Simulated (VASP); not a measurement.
Set up this calculation in VASP 6.6.1, as the native input.

```yaml
Task: single point
Functional: PBEsol
Potentials_or_basis: VASP PAW PBE potentials, release 64 (Nb_sv, B)
Cutoff: 520 eV
k_mesh: 9 × 9 × 8
Occupations: gaussian, width 0.1 eV
Spin: no spin polarisation
Further_INCAR_settings: ALGO = Fast; EDIFF = 1e-07; NBANDS = 16
```

The structure of NbB2 lies in POSCAR:

```
NbB2
1.0
    3.0860000000      0.0000000000      0.0000000000
   -1.5430000000      2.6725544000      0.0000000000
    0.0000000000      0.0000000000      3.3060000000
Nb B
1 2
Direct
    0.0000000000      0.0000000000      0.0000000000
    0.3333333300      0.6666666700      0.5000000000
    0.6666666700      0.3333333300      0.5000000000
```

One way to write it, as run:

INCAR

```
SYSTEM = NbB2
ALGO = Fast
EDIFF = 1E-7
ENCUT = 520
GGA = PS
ISIF = 2
ISMEAR = 0
LASPH = .True.
LCHARG = .False.
LREAL = .False.
LWAVE = .False.
NBANDS = 16
NELM = 60
PREC = Accurate
SIGMA = 0.1
```

KPOINTS

```
k-points
0
Gamma
  9 9 8
  0 0 0
```

Potentials or basis: VASP PAW PBE potentials, release 64 (Nb_sv, B).

Launch:

```sh
$ cat potpaw_PBE.64/Nb_sv/POTCAR potpaw_PBE.64/B/POTCAR > POTCAR
$ mpirun -np 1 vasp_std > vasp.out
```

It gave:

The pressure is 0.3 GPa. The band gap on the k mesh is none (metal or under the smearing width).

Caveat: the PAW data sets were made with another functional, which shifts forces and pressure a little.

It took 31 s on 1 thread of Intel(R) Xeon(R) Platinum 8488C (Sapphire Rapids), with other jobs on the host, peak memory 0.16 GiB.
